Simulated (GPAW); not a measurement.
Al2Cu (Khatyrkite):

```
Cu Al
1.0
    -3.03350    3.03350    2.43850
     3.03350   -3.03350    2.43850
     3.03350    3.03350   -2.43850
Cu Al
2 4
Direct
  0.25000 0.25000 0.00000
  0.75000 0.75000 0.00000
  0.34190 0.15810 0.50000
  0.84190 0.34190 0.18380
  0.65810 0.84190 0.50000
  0.15810 0.65810 0.81620
```

| Quantity | Value |
| --- | --- |
| Program | GPAW 26.7.0 |
| Task | relaxation of cell and atoms |
| Functional | PBEsol |
| Potentials or basis | PAW data sets generated in the run's folder for this functional |
| Cutoff | 600 eV |
| Basis | pw |
| k mesh | 5 × 5 × 5 |
| Occupations | fermi-dirac, width 0.05 eV |
| Spin | no spin polarisation |

At the start: pressure -3.1 GPa; volume 14.96 Å³/atom.

**Question.** How do energy, volume and symmetry change on relaxing?

**Answer.** Over 11 steps the energy falls by 8.9 meV/atom and the volume is 14.49 Å³/atom (-3.1 %); space group I4/mcm (No. 140, to 0.05 Å).

Step by step:
| step | energy change (eV) | largest force (eV/Å) | pressure (GPa) | volume (Å³) |
| --- | --- | --- | --- | --- |
| 1 | 0.0000 | 0.0991 | -3.11 | 89.76 |
| 2 | -0.0056 | 0.0870 | -2.91 | 89.57 |
| 3 | -0.0460 | 0.1136 | 0.44 | 86.78 |
| 4 | -0.0469 | 0.0836 | 0.09 | 87.04 |
| 5 | -0.0481 | 0.0571 | -0.06 | 87.14 |
| 6 | -0.0511 | 0.0088 | -0.14 | 87.17 |
| 7 | -0.0523 | 0.0286 | 0.06 | 87.00 |
| 8 | -0.0528 | 0.0238 | 0.24 | 86.86 |
| 9 | -0.0530 | 0.0167 | 0.28 | 86.83 |
| 10 | -0.0533 | 0.0039 | 0.27 | 86.85 |
| 11 | -0.0535 | 0.0041 | 0.17 | 86.94 |

Final structure:
```
Cu Al
1.0
    -3.02608    3.02608    2.37349
     3.02608   -3.02608    2.37349
     3.02608    3.02608   -2.37349
Cu Al
2 4
Direct
  0.25000 0.25000 0.00000
  0.75000 0.75000 0.00000
  0.34127 0.15873 0.50000
  0.84127 0.34127 0.18255
  0.65873 0.84127 0.50000
  0.15873 0.65873 0.81745
```

Caveat: with this Cu data set, volumes or pressures lay over 1.5 % or 2 GPa off other programs in two to four cells of ten; the real-space grid changes only in steps as the cell moves.

Run time: the PBEsol cell relaxation behind this (6 atoms in its input) needed 6.7 min of wall time on one thread of Arm Neoverse V2. The host was shared, so the time is rough.
